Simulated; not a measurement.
# AlPO4 (Berlinite): further runs on the relaxed cell

This session takes AlPO4 (Berlinite) and sets out to relax it again with other functionals.

Program: an electronic-structure code. Level of theory: DFT PBE, scalar-relativistic, plane waves, PAW. These are calculated values, not measurements.

## Step 1: Starting point

Symmetry: P3_221, No. 154, trigonal system. The conventional cell has a = 5.057 Å, b = 5.057 Å, c = 11.166 Å, α = 90.00°, β = 90.00°, γ = 120.00°. Al (site symmetry 2) has 4 O at 1.75 to 1.76 Å as nearest neighbours. Around P (site symmetry 2) lie 4 O at 1.54 Å. O (site symmetry 1) is surrounded by 1 P at 1.54 Å and 1 Al at 1.75 Å. O (site symmetry 1) has 1 P at 1.54 Å and 1 Al at 1.76 Å as nearest neighbours.

Structure file:

```xyz
18
Lattice="5.0567 0.0000 0.0000 -2.5283 4.3792 0.0000 0.0000 0.0000 11.1660" Properties=species:S:1:pos:R:3 pbc="T T T"
Al    2.3909    0.0000    1.8610
Al   -1.1954    2.0706    9.3050
Al    1.3329    2.3087    5.5830
P     2.3941    0.0000    7.4440
P    -1.1971    2.0734    3.7220
P     1.3313    2.3059    0.0000
O     1.3982    1.2285    1.1016
O     0.3648    1.8252   10.0644
O     3.2937    0.5967    8.5457
O     0.7653    3.7826    6.3424
O     2.8931    2.5541    4.8236
O    -1.1301    3.1507    2.6204
O     1.4845    1.0832    6.8325
O     0.1958    1.8272    4.3335
O     3.3764    0.7440    3.1105
O     0.8480    3.6352    0.6115
O     2.7242    2.5520   10.5545
O    -1.0438    3.2960    8.0555
```

It is the result of an earlier relaxation at this level (volume 13.74 Å³/atom; gap on the mesh: 5.61 eV).

## Step 2: Relaxing with PBEsol

input.yaml reads:

```yaml
crystal:
  lattice:
    - [5.0566975451, 0.0, 0.0]
    - [-2.5283487725, 4.3792285333, 0.0]
    - [0.0, 0.0, 11.1660355264]
  atoms:
    - { symbol: Al, position: [0.4728124488, 0.0, 0.1666666667] }
    - { symbol: Al, position: [0.0, 0.4728124488, 0.8333333333] }
    - { symbol: Al, position: [0.5271875512, 0.5271875512, 0.5] }
    - { symbol: P, position: [0.473452417, 0.0, 0.6666666667] }
    - { symbol: P, position: [0.0, 0.473452417, 0.3333333333] }
    - { symbol: P, position: [0.526547583, 0.526547583, 0.0] }
    - { symbol: O, position: [0.4167772644, 0.2805306351, 0.0986588771] }
    - { symbol: O, position: [0.2805306351, 0.4167772644, 0.9013411229] }
    - { symbol: O, position: [0.7194693649, 0.1362466293, 0.7653255438] }
    - { symbol: O, position: [0.5832227356, 0.8637533707, 0.5680077896] }
    - { symbol: O, position: [0.8637533707, 0.5832227356, 0.4319922104] }
    - { symbol: O, position: [0.1362466293, 0.7194693649, 0.2346744562] }
    - { symbol: O, position: [0.4172485301, 0.2473506911, 0.6119030974] }
    - { symbol: O, position: [0.2473506911, 0.4172485301, 0.3880969026] }
    - { symbol: O, position: [0.7526493089, 0.169897839, 0.2785697641] }
    - { symbol: O, position: [0.5827514699, 0.830102161, 0.0547635692] }
    - { symbol: O, position: [0.830102161, 0.5827514699, 0.9452364308] }
    - { symbol: O, position: [0.169897839, 0.7526493089, 0.7214302359] }
basis:
  ecutwfc: 420
kpoints:
  mp_grid: { grid: [6, 6, 2] }
hamiltonian:
  xc: pbesol
scf:
  occupations: { method: gaussian, width: 0.02 }
output:
  forces: true
  stress: true
  eigenvalues: true
relax:
  adjacent_minimum: "off"
  f_tol: 0.005
  max_steps: 50
  cell: { stress_tol: 0.05 }
```

Launch:

```
$ dft run input.yaml --threads 8 --pin off --max-ram 22528MiB --backend cpu --events-out ev --progress --plain --runs-dir out
```

What it wrote:

```text
Warning: RAYON_NUM_THREADS=8 ignored (pool sized by the plan → 8); use --threads N
Engine: dft, aarch64-unknown-linux-gnu
Pseudopotentials: kind: paw
Pseudopotential: Al, paw, valence charge 3, recommended cutoff 420 eV (normal), Al.paw
Pseudopotential: P, paw, valence charge 5, recommended cutoff 420 eV (normal), P.paw
Pseudopotential: O, paw, valence charge 6, recommended cutoff 420 eV (normal), O.paw
Functional definition: PBEsol
  exchange = pbesol_x
  correlation = pbesol_c
Crystal: 18 atoms, lattice volume = 247.266 Å³
Basis set: ecut = 420 eV, 4891 PW (Γ), exchange–correlation on 72×72×150 points (8 copies of the dense FFT grid, shifted against one another)
Bands: 66, of which v1, the nominal top of the filled ones, is band 48 counted from 1 (47 counted from 0)
Symmetry: 6 space group operations
Space group: P3221 (ITA 154), of the structure as read, at distance tolerance 6.3e-5 Å
k-points: 14 of 72 (time reversal used)
Non-local potential: Al, projectors of the file, l = 0: 2, l = 1: 2, l = 2: 1
Non-local potential: P, projectors of the file, l = 0: 2, l = 1: 2, l = 2: 2
Non-local potential: O, projectors of the file, l = 0: 2, l = 1: 2, l = 2: 1
PAW form: soft (Blöchl's): semilocal exchange-correlation on the pseudo side does not see the compensation charge
PAW frozen core: Al, regenerated for the run's functional, and the local potential with it (the file was generated under x = pbe(κ = 0.804, μ = 0.2195149727645171), c = pbe(β = 0.06672455060314922))
PAW frozen core: P, regenerated for the run's functional, and the local potential with it (the file was generated under x = pbe(κ = 0.804, μ = 0.2195149727645171), c = pbe(β = 0.06672455060314922))
PAW frozen core: O, regenerated for the run's functional, and the local potential with it (the file was generated under x = pbe(κ = 0.804, μ = 0.2195149727645171), c = pbe(β = 0.06672455060314922))
PAW one-centre angular grid: Al, 110 points (default); XC on 64 Gauss nodes
PAW one-centre angular grid: P, 110 points (default); XC on 64 Gauss nodes
PAW one-centre angular grid: O, 110 points (default); XC on 64 Gauss nodes
Initial density: superposition of atomic densities (neutral atoms: chi_scale 0, normalization atom), corrected by the library's trained network
Initial wavefunctions: pseudopotential atomic-orbital guess
Functional: x = pbesol(κ = 0.804, μ = 0.12345679012345678), c = pbesol(β = 0.046)
SCF iter   1: F=—  HF=-10541.458340 eV  |F-HF|=—  |Δ(HF+E_count)|=         —  Δρ=1.09e-2  dr2=2.22e-1  ethr=1.77e-3  ⟨swp⟩=8.1  Hψ=4927  notcnv=0  defer=83
preconditioner: auto → Resta (q_TF=auto, 2.330 Å⁻¹)  ε∞=3.0  [insulator: Δε(μ)=5.397 eV  Ē_g=16.410 eV  σ=0.020 eV  W_gap=1.00  n_scr=50 (ndim 8)  ℏωp=23.1 eV  f_vac=0.161  D(μ)=0.00/eV (n_scr^D=0)  ε∞_Penn≈3.0]
SCF iter   2: F=—  HF=-10541.396726 eV  |F-HF|=—  |Δ(HF+E_count)|=   6.16e-2  Δρ=1.57e-3  dr2=3.48e-3  ethr=2.31e-4  ⟨swp⟩=2.9  Hψ=1704  notcnv=0  defer=161
SCF iter   3: F=—  HF=-10541.397298 eV  |F-HF|=—  |Δ(HF+E_count)|=   5.72e-4  Δρ=6.63e-4  dr2=8.52e-4  ethr=3.63e-6  ⟨swp⟩=2.6  Hψ=1633  notcnv=0  defer=161
SCF iter   4: F=—  HF=-10541.397779 eV  |F-HF|=—  |Δ(HF+E_count)|=   4.80e-4  Δρ=1.60e-4  dr2=6.80e-5  ethr=8.88e-7  ⟨swp⟩=2.1  Hψ=1365  notcnv=0  defer=161
SCF iter   5: F=—  HF=-10541.397592 eV  |F-HF|=—  |Δ(HF+E_count)|=   1.87e-4  Δρ=3.82e-5  dr2=3.96e-6  ethr=7.08e-8  ⟨swp⟩=2.0  Hψ=1226  notcnv=0  defer=161
SCF iter   6: F=—  HF=-10541.397599 eV  |F-HF|=—  |Δ(HF+E_count)|=   6.77e-6  Δρ=3.35e-5  dr2=2.15e-6  ethr=4.12e-9  ⟨swp⟩=2.1  Hψ=1472  notcnv=0  defer=161
SCF iter   7: F=-10541.397599 eV  HF=-10541.397599 eV  |F-HF|=1.16e-7  |Δ(HF+E_count)|=   4.20e-7  Δρ=4.58e-6  dr2=5.44e-8  ethr=1.04e-10  ⟨swp⟩=16.1  Hψ=6236  notcnv=0
SCF 1 converged in 7 iterations: F = -10541.397599 eV  dr2 = 5.44e-8
relax step   1: F+E_penalty+E_count = -10541.39759932 eV  Δ(F+E_penalty+E_count) = +0.000e0 eV  max|allowed force component| = 1.605e-1 eV/Å  Δτ_max = 0.0000 Å  P = -2.634 GPa  Ω = 247.266 Å³  (7 SCF iters, dr2 threshold 1.00e-7 eV, accepted)
[... from here on, the SCF cycles and remarks between the steps are left out ...]
relax step   2: F+E_penalty+E_count = -10541.43095043 eV  Δ(F+E_penalty+E_count) = -3.335e-2 eV  max|allowed force component| = 7.428e-2 eV/Å  Δτ_max = 0.0041 Å  P = -1.383 GPa  Ω = 245.024 Å³  energy of the carried Pulay correction = +8.684e-3 eV  (5 SCF iters, dr2 threshold 1.80e-6 eV, accepted)
relax step   3: F+E_penalty+E_count = -10541.45231891 eV  Δ(F+E_penalty+E_count) = -2.137e-2 eV  max|allowed force component| = 2.928e-2 eV/Å  Δτ_max = 0.0070 Å  P = +0.107 GPa  Ω = 242.255 Å³  energy of the carried Pulay correction = +1.953e-2 eV  (5 SCF iters, dr2 threshold 1.80e-6 eV, accepted)
relax step   4: F+E_penalty+E_count = -10541.46314563 eV  Δ(F+E_penalty+E_count) = -1.083e-2 eV  max|allowed force component| = 7.099e-2 eV/Å  Δτ_max = 0.0208 Å  P = +0.145 GPa  Ω = 240.608 Å³  energy of the carried Pulay correction = +2.603e-2 eV  (7 SCF iters, dr2 threshold 5.54e-8 eV, accepted)
relax step   5: F+E_penalty+E_count = -10541.47426287 eV  Δ(F+E_penalty+E_count) = -1.112e-2 eV  max|allowed force component| = 4.609e-2 eV/Å  Δτ_max = 0.0280 Å  P = -0.072 GPa  Ω = 238.429 Å³  energy of the carried Pulay correction = +3.471e-2 eV  (7 SCF iters, dr2 threshold 3.15e-7 eV, accepted)
relax step   6: F+E_penalty+E_count = -10541.47394891 eV  Δ(F+E_penalty+E_count) = +3.140e-4 eV  max|allowed force component| = 8.695e-3 eV/Å  Δτ_max = 0.0069 Å  P = +0.006 GPa  Ω = 238.686 Å³  energy of the carried Pulay correction = +3.368e-2 eV  (6 SCF iters, dr2 threshold 1.33e-7 eV, accepted)
relax step   7: F+E_penalty+E_count = -10541.47397758 eV  Δ(F+E_penalty+E_count) = -2.866e-5 eV  max|allowed force component| = 1.014e-3 eV/Å  Δτ_max = 0.0013 Å  P = -0.001 GPa  Ω = 238.691 Å³  energy of the carried Pulay correction = +3.366e-2 eV  (6 SCF iters, dr2 threshold 4.73e-9 eV, accepted)
relax step   8: F+E_penalty+E_count = -10541.44638667 eV  Δ(F+E_penalty+E_count) = +2.759e-2 eV  max|allowed force component| = 1.406e-3 eV/Å  Δτ_max = 0.0000 Å  P = -0.228 GPa  Ω = 238.691 Å³  stress off target by 2.31e-1 GPa  SCF on the basis re-selected at this cell (its energy is not comparable with the rows above)  (5 SCF iters)
relax step   9: F+E_penalty+E_count = -10541.45330857 eV  Δ(F+E_penalty+E_count) = -6.922e-3 eV  max|allowed force component| = 2.705e-3 eV/Å  Δτ_max = 0.0129 Å  P = -0.014 GPa  Ω = 237.215 Å³  energy of the carried Pulay correction = +5.763e-3 eV  (7 SCF iters, dr2 threshold 1.34e-7 eV, accepted)
relax step  10: F+E_penalty+E_count = -10541.44726795 eV  Δ(F+E_penalty+E_count) = +6.041e-3 eV  max|allowed force component| = 2.601e-3 eV/Å  Δτ_max = 0.0000 Å  P = -0.038 GPa  Ω = 237.215 Å³  stress off target by 4.29e-2 GPa  SCF on the basis re-selected at this cell (its energy is not comparable with the rows above)  (5 SCF iters)
basis re-selected at this cell: Δ(F+E_penalty+E_count) = +6.041e-3 eV, ΔP = -0.024 GPa vs the last step (what re-selecting the basis moved, of the pressure what is left beyond the Pulay correction that the steps carried, after the strain that the cell walked since its last selection, with what the two solves' SCF thresholds leave and, on support functions, any second-order correction that the steps lacked; it is no measure of the basis error at this ecutwfc). This SCF's stress stands 4.29e-2 GPa from its target on what of the cell is left free (relax.cell.stress_tol is 5.00e-2 GPa) and its largest allowed force component is 2.60e-3 eV/Å (relax.f_tol is 5.00e-3 eV/Å): within both
SCF converged after 5 iterations
Free energy (F): -10541.447268 eV
Harris-Foulkes:  -10541.447268 eV  (|F-HF|=8.55e-11)
Internal energy: -10541.447268 eV  (E = F + TS)
E sigma→0 (E₀):  -10541.447268 eV
Fermi energy:    4.824495 eV
--- Per-component energies (eV) ---
  E_band       = -472.666139
  E_kinetic    = 2443.547274
  E_local      = -6240.852307  (includes V_loc(G=0)·N_el)
  E_nonlocal   = 702.844426
  E_hartree    = 2248.964369
  E_xc         = -1183.223197
  E_vxc        = -1401.016306  (∫ρ·V_xc dr)
  E_paw        = -4865.628125  (= ΣΔE_a)
  E_vpaw       = -475.148249  (= ΣTr[D̂ρ^β])
  E_aug_tail   = 0.030361  (compensation charges beyond the density's cutoff)
  E_ewald      = -3647.749230
  E_core_change = 0.619160  (= ΣΔE_core)
  E_smearing   = -0.000000  (= −TS)
  E_closure    = 0.000000  (closes the sum)
  Σ components = -10541.447268   (vs F -10541.447268, Δ=0.00e0)
--- Forces (eV/Å), atoms counted from 1 ---
  atom   1  Al    -0.00107609     0.00000000    -0.00000000
  atom   2  Al     0.00053805    -0.00093192     0.00000000
  atom   3  Al     0.00053805     0.00093192    -0.00000000
  atom   4  P      0.00148578    -0.00000000     0.00000000
  atom   5  P     -0.00074289     0.00128672     0.00000000
  atom   6  P     -0.00074289    -0.00128672     0.00000000
  atom   7  O      0.00099442    -0.00036104     0.00043017
  atom   8  O     -0.00080988     0.00068068    -0.00043017
  atom   9  O     -0.00018454     0.00104171     0.00043017
  atom  10  O     -0.00018454    -0.00104171    -0.00043017
  atom  11  O     -0.00080988    -0.00068068     0.00043017
  atom  12  O      0.00099442     0.00036104    -0.00043017
  atom  13  O     -0.00176651     0.00198389     0.00081078
  atom  14  O      0.00260136    -0.00053790    -0.00081078
  atom  15  O     -0.00083484    -0.00252179     0.00081078
  atom  16  O     -0.00083484     0.00252179    -0.00081078
  atom  17  O      0.00260136     0.00053790     0.00081078
  atom  18  O     -0.00176651    -0.00198389    -0.00081078
  max |Σ_I F_I| component: 1.99e-17 eV/Å
--- Stress (GPa, compression-positive) ---
       -0.035699       0.000000       0.000000
        0.000000      -0.035699       0.000000
        0.000000       0.000000      -0.042857
  P = ⅓ Tr σ = -0.0381 GPa (-0.381 kbar)
--- Band table (eV; the first three rows and the last of 14) ---
  k-point 0: bands = ["-18.1968", "-17.9906", "-17.9906", "-15.7625", "-15.7625", "-15.4475", "-15.4336", "-15.4336", "-15.4041", "-15.3993", "-15.3961", "-15.3961", "-7.1418", "-6.2939", "-6.2939", "-4.1791", "-4.1791", "-3.7012", "-3.7012", "-3.5794", "-3.5148", "-3.3497", "-3.3497", "-3.0069", "-0.9514", "-0.9514", "-0.7258", "-0.7258", "-0.7001", "-0.6346", "-0.3736", "-0.1386", "-0.1386", "0.0766", "0.0766", "0.3832", "0.4006", "0.4131", "0.4131", "0.9945", "1.1602", "1.1602", "1.3374", "1.7447", "1.7447", "1.7720", "1.7720", "1.9166", "7.6535", "9.5120", "9.5120", "10.8309", "10.8309", "10.8359", "11.4527", "11.4527", "11.5708", "11.5708", "12.3607", "12.5385", "13.0856", "13.1664", "13.1664", "13.3753", "13.9913", "14.0998"]
[... 3 lines left out ...]
--- Relaxed structure (8 steps of the walk, 8 accepted, 2 SCFs on fresh bases) ---
  F+E_penalty+E_count = -10541.44726795 eV   max|allowed force component| = 2.601e-3 eV/Å   (the final SCF, on the basis selected at the relaxed cell)
  cell:  # Å, volume = 237.2149 Å³
    - [4.98367873422157, -2.8450584847944966e-11, -3.413571051105892e-33]
    - [-2.491839367086146, 4.315992388150381, 3.498445675760689e-33]
    - [-7.537736890233809e-33, 4.5683253880204896e-33, 11.02836842854953]
  atoms:
    - { symbol: Al, position: [0.4675684991653891, 4.499966325683886e-19, 0.16666666666666669] }
    - { symbol: Al, position: [-5.551115123125783e-17, 0.467568499165389, 0.8333333333333334] }
    - { symbol: Al, position: [0.5324315008346111, 0.5324315008346112, 0.5] }
    - { symbol: P, position: [0.46780369838017233, 4.2945435532313476e-19, 0.6666666666666667] }
    - { symbol: P, position: [-2.7755575615628914e-17, 0.4678036983801723, 0.3333333333333334] }
    - { symbol: P, position: [0.5321963016198277, 0.5321963016198276, 4.315476438136831e-21] }
    - { symbol: O, position: [0.4154434669211815, 0.29028520777723316, 0.10222566402020741] }
    - { symbol: O, position: [0.29028520777723327, 0.4154434669211816, 0.897774335979793] }
    - { symbol: O, position: [0.7097147922227669, 0.12515825914394837, 0.7688923306868741] }
    - { symbol: O, position: [0.5845565330788185, 0.8748417408560517, 0.5644410026464594] }
    - { symbol: O, position: [0.8748417408560515, 0.5845565330788185, 0.43555899735354076] }
    - { symbol: O, position: [0.12515825914394837, 0.709714792222767, 0.231107669313126] }
    - { symbol: O, position: [0.41473591270227494, 0.2565590149086177, 0.6158714594982667] }
    - { symbol: O, position: [0.2565590149086177, 0.41473591270227506, 0.3841285405017334] }
    - { symbol: O, position: [0.7434409850913826, 0.1581768977936573, 0.2825381261649333] }
    - { symbol: O, position: [0.5852640872977252, 0.8418231022063429, 0.05079520716840004] }
    - { symbol: O, position: [0.8418231022063427, 0.585264087297725, 0.9492047928316] }
    - { symbol: O, position: [0.15817689779365726, 0.7434409850913826, 0.7174618738350669] }
```

Wall time 57 s (8 threads of Arm Neoverse N1, shared host); peak memory 1 GiB.

Relaxation path:

| step | energy from step 1 (eV/cell) | largest force component (eV/Å) | pressure (GPa) | volume (Å³) |
| --- | --- | --- | --- | --- |
| 1 | 0.0000 | 0.1605 | -2.63 | 247.27 |
| 2 | -0.0334 | 0.0743 | -1.38 | 245.02 |
| 3 | -0.0547 | 0.0293 | 0.11 | 242.25 |
| 4 | -0.0655 | 0.0710 | 0.14 | 240.61 |
| 5 | -0.0767 | 0.0461 | -0.07 | 238.43 |
| 6 | -0.0763 | 0.0087 | 0.01 | 238.69 |
| 7 | -0.0764 | 0.0010 | 0.00 | 238.69 |
| 8 | -0.0488 | 0.0014 | -0.23 | 238.69 |
| 9 | -0.0557 | 0.0027 | -0.01 | 237.21 |
| 10 | -0.0497 | 0.0026 | -0.04 | 237.21 |

Step 1 is the start. Steps 8, 10 each repeat the geometry before them on a plane-wave basis chosen anew, so the energy can jump there without any move.

|  | before | after | change |
| --- | --- | --- | --- |
| a (Å) | 5.057 | 4.984 | -1.4 % |
| b (Å) | 5.057 | 4.984 | -1.4 % |
| c (Å) | 11.166 | 11.028 | -1.2 % |
| volume (Å³/atom) | 13.74 | 13.18 | -4.1 % |
| shortest distance (Å) | 1.541 | 1.535 | -0.4 % |
| space group (0.01 Å) | P3_221 | P3_221 | same |

Forces and stress were held to the start's 6 operations: a distortion of lower symmetry was not tested.

[end of part 1 of 3]
